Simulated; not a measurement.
All numbers below come from an electronic-structure code, DFT PBE, scalar-relativistic, plane waves, PAW. Settings: cutoff 420 eV, Γ-centred meshes no coarser than 0.19 Å⁻¹ for metals and 0.3 Å⁻¹ for insulators (2π included), Gaussian smearing.

All energies are static (0 K, no zero-point motion). Only the structures computed here compete, so a lower one can exist. For metals, differences of a few meV/atom aren't resolved. Spin–orbit coupling is left out. No run is spin-polarised.

24 distinct structures were compared, and 3 of them are shown here.

Question: Which of these relaxed structures of Pb is the lowest in energy?
A.

```cif
data_structure
_symmetry_space_group_name_H-M 'R-3m:H'
_symmetry_Int_Tables_number 166
_cell_length_a 3.5621
_cell_length_b 3.5621
_cell_length_c 26.1840
_cell_angle_alpha 90.000
_cell_angle_beta 90.000
_cell_angle_gamma 120.000
_cell_volume 287.73
loop_
_atom_site_label
_atom_site_type_symbol
_atom_site_symmetry_multiplicity
_atom_site_Wyckoff_symbol
_atom_site_fract_x
_atom_site_fract_y
_atom_site_fract_z
_atom_site_occupancy
Pb1 Pb 3 a 0.00000 0.00000 0.00000 1
Pb2 Pb 6 c 0.33333 0.66667 0.88964 1
```

B.

```cif
data_structure
_symmetry_space_group_name_H-M 'R-3c:H'
_symmetry_Int_Tables_number 167
_cell_length_a 10.8386
_cell_length_b 10.8386
_cell_length_c 5.7579
_cell_angle_alpha 90.000
_cell_angle_beta 90.000
_cell_angle_gamma 120.000
_cell_volume 585.79
loop_
_atom_site_label
_atom_site_type_symbol
_atom_site_symmetry_multiplicity
_atom_site_Wyckoff_symbol
_atom_site_fract_x
_atom_site_fract_y
_atom_site_fract_z
_atom_site_occupancy
Pb1 Pb 18 e 0.51749 0.85082 0.91667 1
```

C.

```cif
data_structure
_symmetry_space_group_name_H-M 'P6_3/mmc'
_symmetry_Int_Tables_number 194
_cell_length_a 4.9884
_cell_length_b 4.9884
_cell_length_c 6.7036
_cell_angle_alpha 90.000
_cell_angle_beta 90.000
_cell_angle_gamma 120.000
_cell_volume 144.47
loop_
_atom_site_label
_atom_site_type_symbol
_atom_site_symmetry_multiplicity
_atom_site_Wyckoff_symbol
_atom_site_fract_x
_atom_site_fract_y
_atom_site_fract_z
_atom_site_occupancy
Pb1 Pb 2 a 0.00000 0.00000 0.50000 1
Pb2 Pb 2 d 0.33333 0.66667 0.75000 1
```

Answer: A. The R-3m (No. 166) one; the nearest of the others lies 49 meV/atom higher.

Time and hardware: 52 of the runs behind this (PBE cell relaxation) needed 1.4 s to 10 min of wall time each (median 64 s), on 1 to 8 threads of various Arm Neoverse and Intel Xeon processors (where recorded). Some hosts were shared, so the times are rough. The program was a development build.
